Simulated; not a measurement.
Runs of the program on MnAs. It takes space group P6_3/mmc (No. 194, hexagonal). The conventional cell has a = 3.710 Å, b = 3.710 Å, c = 5.691 Å, α = 90.00°, β = 90.00°, γ = 120.00°. As (site symmetry -6m2) has 6 Mn at 2.57 Å as nearest neighbours. Mn (site symmetry -3m) is surrounded by 6 As at 2.57 Å and 2 Mn at 2.85 Å.

```csv
task,level,cutoff (eV),basis error allowed,pressure (GPa),moment (μB)
band structure,r2SCAN,254,0.002 eV/atom,1.8,(b)
band structure,PBE,254,0.002 eV/atom,(a),6.28
band structure,PBEsol,254,0.002 eV/atom,-8.7,6.23
band structure,LDA,254,0.002 eV/atom,-14.0,5.88
single point,PBEsol,276,0.001 eV/atom,-8.7,6.23
```

Alike in all rows: potentials or basis all-electron LAPW, scalar-relativistic; spin collinear, ferromagnetic start; cell as given; k mesh 8 × 8 × 5; smearing fermi-dirac 0.05 eV.

Task: Estimate the missing entries.

Result: (a) -3.5; (b) 7.23.

Caveats: only a ferromagnetic start was run, and an antiferromagnetic order may lie lower in energy.

Not every run made on this cell is shown here.

Time and hardware: 5 timed runs behind this (inputs of 4 atoms) took 16 to 36 s of wall time each (median 24 s), on 4 threads of Intel Xeon Platinum 8259CL (Skylake/Cascade Lake) or Intel Xeon Platinum 8488C (Sapphire Rapids). The hosts were shared, so the times are rough. The program was a development build.
